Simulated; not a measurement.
**How much do the gradients of Cu3P with Cd replacing Cu depend on the method?**

Cell: a cell of Cu3P (space group P6_3cm) built from a measured structure from the Crystallography Open Database (COD), with the ions relaxed around the defect (PBE).

Space group P3 (No. 143); a = 6.9986, c = 7.1357 Å, γ = 120.00°.

| site | Wyckoff | site symmetry | x | y | z |
| --- | --- | --- | --- | --- | --- |
| Cu1 | 3d | 1 | 0.7639 | 0.9877 | 0.5685 |
| Cu2 | 3d | 1 | 0.6833 | 0.7093 | 0.0847 |
| Cu7 | 3d | 1 | 0.6447 | 0.0353 | 0.9184 |
| Cu8 | 3d | 1 | 0.6228 | 0.5836 | 0.4338 |
| Cd | 1b | 3.. | 0.3333 | 0.6667 | 0.6547 |
| Cu14 | 1c | 3.. | 0.6667 | 0.3333 | 0.1798 |
| Cu15 | 1c | 3.. | 0.6667 | 0.3333 | 0.6779 |
| Cu16 | 1b | 3.. | 0.3333 | 0.6667 | 0.2512 |
| Cu17 | 1a | 3.. | 0.0000 | 0.0000 | 0.8657 |
| Cu18 | 1a | 3.. | 0.0000 | 0.0000 | 0.2874 |
| P19 | 3d | 1 | 0.6682 | 0.0030 | 0.2444 |
| P20 | 3d | 1 | 0.6885 | 0.6682 | 0.7608 |

One atom of each set is listed.

First run. All values are calculated (DFT, PBE, plane waves and PAW, scalar-relativistic, 420 eV cutoff, Γ-centred 3×3×3 k-points, Fermi–Dirac smearing 0.01 eV, cell charge +1), not measured.

| site | V_zz (10²¹ V/m²) | η |
| --- | --- | --- |
| Cu1 | 0.93 | 0.09 |
| Cu2 | -0.84 | 0.34 |
| Cu7 | 1.43 | 0.71 |
| Cu8 | -1.77 | 0.39 |
| Cd | 8.84 | 0.00 |
| Cu14 | 1.64 | 0.00 |
| Cu15 | 2.68 | 0.00 |
| Cu16 | 2.70 | 0.00 |
| Cu17 | 1.52 | 0.00 |
| Cu18 | 0.84 | 0.00 |
| P19 | -0.91 | 0.53 |
| P20 | 1.42 | 0.51 |

Second run. The same atoms and settings, except that the functional is r2SCAN and the cutoff is 500 eV.

(1) Given the first result, estimate the second.

Results:

(1) 

```json
{"site": "Cu1", "V_zz": "1.71", "η": "0.08", "change of V_zz": "+0.78"}
{"site": "Cu2", "V_zz": "-1.47", "η": "0.41", "change of V_zz": "-0.63"}
{"site": "Cu7", "V_zz": "2.16", "η": "0.42", "change of V_zz": "+0.73"}
{"site": "Cu8", "V_zz": "-2.70", "η": "0.33", "change of V_zz": "-0.93"}
{"site": "Cd", "V_zz": "10.13", "η": "0.00", "change of V_zz": "+1.29"}
{"site": "Cu14", "V_zz": "2.61", "η": "0.00", "change of V_zz": "+0.97"}
{"site": "Cu15", "V_zz": "3.65", "η": "0.00", "change of V_zz": "+0.97"}
{"site": "Cu16", "V_zz": "3.85", "η": "0.00", "change of V_zz": "+1.15"}
{"site": "Cu17", "V_zz": "2.23", "η": "0.00", "change of V_zz": "+0.71"}
{"site": "Cu18", "V_zz": "1.61", "η": "0.00", "change of V_zz": "+0.77"}
{"site": "P19", "V_zz": "-0.90", "η": "0.56", "change of V_zz": "+0.01"}
{"site": "P20", "V_zz": "1.51", "η": "0.51", "change of V_zz": "+0.09"}
```

The largest change of V_zz is on Cd, from 8.84 to 10.13. In per cent, |V_zz| changes by +15 on Cd, +36 to +42 on Cu (all sites that start above 2). Where |V_zz| stays above 0.1 and the axes keep their order, η moves most on Cu7, from 0.71 to 0.42. On Cu1 V_xx and V_yy change places (or their axes turn by over 50°), so the two values of η hide a larger change.

The run isn't spin-polarised, and a state with spin may lie lower. The defect repeats with the cell of 24 atoms, so it feels its images: sites between two images don't show the values beside a lone defect, and zeros or small values of η there can come from the images' arrangement. Cu and P carry a gradient in the pure host already, so the values there aren't the defect's effect alone. The relaxation keeps the site symmetry 3 of the start, so the impurity can move only along its axis; a distortion that would localise the partly filled state isn't explored. A uniform background compensates the cell's charge. The defect cell has no gap above 0.1 eV on its mesh, so the values can hang on the smearing and the k-mesh. Without spin–orbit coupling (the program notes it for Cd) the gradients can shift by some per cent, and by up to a factor of two, as the program warns.
For the first run: The cell keeps the host's lattice, where the PBE pressure is 5 GPa (in a charged cell this depends on the convention for the mean potential).

Of two timed runs behind this (inputs of 24 atoms), the shorter took 5.1 min of wall time and the longer 11 min, on one thread of Arm Neoverse V1. Launch command: `dft run input.yaml --threads 1 --pin off --max-ram 3072MiB --backend cpu --events-out ev --progress --plain --runs-dir out`. The machines were shared, so the times are rough. The program was a development build.
